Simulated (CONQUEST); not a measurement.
A run of CONQUEST 1.3 is set up as follows.

File Conquest_input:

```
IO.Title MgO2
IO.Coordinates coords.dat
IO.FractionalAtomicCoords T
IO.Iprint 2
IO.Iprint_init 1
General.NumberOfSpecies 2
General.PseudopotentialType hamann
AtomMove.TypeOfRun static
AtomMove.FullStress T
Grid.GridCutoff 150
DM.SolutionMethod diagon
Diag.MPMesh T
Diag.GammaCentred T
Diag.MPMeshX 5
Diag.MPMeshY 5
Diag.MPMeshZ 5
Diag.kT 0.00183747
minE.SCTolerance 1e-6
SC.MaxIters 100
IO.AtomChargeOutput T
%block ChemicalSpeciesLabel
1 24.310 Mg
2 16.000 O
%endblock
```

coords.dat

```
    9.1247551303     0.0000000000     0.0000000000
    0.0000000000     9.1247551303     0.0000000000
    0.0000000000     0.0000000000     9.1247551303
12
  0.9911120000   0.9908970000   0.0045910000 1 T T T
  0.4992140000   0.9905480000   0.5024220000 1 T T T
  0.9964610000   0.4924240000   0.5027640000 1 T T T
  0.4973840000   0.5035400000   0.9953270000 1 T T T
  0.0816890000   0.9026510000   0.4067160000 2 T T T
  0.5871860000   0.0884660000   0.0956370000 2 T T T
  0.9150870000   0.5874900000   0.9088970000 2 T T T
  0.3984520000   0.4109480000   0.5746480000 2 T T T
  0.5978840000   0.5949910000   0.4134740000 2 T T T
  0.0981600000   0.4235650000   0.0916760000 2 T T T
  0.4180610000   0.9024110000   0.9088120000 2 T T T
  0.9065980000   0.0845860000   0.5871730000 2 T T T
```

Potentials or basis: PseudoDojo NC PBE, SZ, grid cutoff 150 Ha.

Launch:

```console
$ Conquest
```

(1) What does it give for the band gap on the k mesh?

(2) Estimate the Mulliken charges.

Results:

(1) 3.64 eV, indirect (least direct gap 3.77 eV).

(2) Mg +1.41, +1.43, +1.44, +1.42; O -0.71, -0.72, -0.70 e.

Caveat: the atomic basis is small; the real-space grid is too coarse here: the forces don't sum to zero and aren't listed, and the energy moves when atoms move against the grid; an odd mesh through Γ misses points on the zone boundary, where band edges often lie; the basis of atomic orbitals isn't converged, which shifts pressures, moduli and gaps.

Time and hardware: the PBE single point behind this took 35 s (wall time) on one thread of Intel Xeon 6975P-C (Granite Rapids). The host was shared with other jobs.
